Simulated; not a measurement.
# NbRu under changes of volume

One of the cells (16.139 Å³/atom); the others are scaled copies at fixed shape and fractional positions:

```
Ru Nb
1.0
     3.18400    0.00000    0.00000
     0.00000    3.18400    0.00000
     0.00000    0.00000    3.18400
Ru Nb
1 1
Direct
  0.50000 0.50000 0.50000
  0.00000 0.00000 0.00000
```

* Program: an electronic-structure code
* Functional: LDA
* Potentials or basis: built-in PAW
* Cutoff: 420 eV (not typed: the program's choice for these potentials)
* k mesh: 8 × 8 × 8
* Occupations: fermi-dirac, width 0.05 eV
* Spin: no spin polarisation

| volume (Å³/atom) | energy over the lowest point (meV/atom) | pressure (GPa) |
| --- | --- | --- |
| 15.171 | 0.00 | 0.2 |
| 15.494 | 5.24 | -5.1 |
| 15.817 | ? | ? |
| 16.139 | 45.18 | -14.2 |
| 16.462 | 77.83 | -18.0 |
| 16.785 | 117.74 | -21.4 |
| 17.108 | 164.12 | -24.4 |

What does the run at 15.817 Å³/atom give?

Energy over the lowest point 20.66 meV/atom; pressure -9.9 GPa.

Worked out: A Birch-Murnaghan fit of order 3 (a polynomial in V^(-2/3)) to the other rows has its minimum at 15.18 Å³/atom with B0 = V·E''(V) = 266 GPa and B' = 4.4. It gives 20.70 meV/atom at 15.817 Å³/atom, against the run's 20.66, and -dE/dV = -10.0 GPa, against -9.9.

Energies are extrapolated to zero smearing.

Caveats: the PAW data sets come from PBE, with cores solved anew for the run's functional, which leaves a small shift of forces and pressure.

Cost: 7 timed runs behind this (LDA single point; inputs of 2 atoms) took 1.6 to 2 s of wall time each (median 1.7 s), on 2 threads of Intel Xeon at 2.5 GHz (Skylake/Cascade Lake). Launch command: `dft run input.yaml --threads 2 --pin off --max-ram 5632MiB --backend cpu --events-out ev --progress --plain --runs-dir out`. The hosts were shared, so the times are rough. The program was a development build.
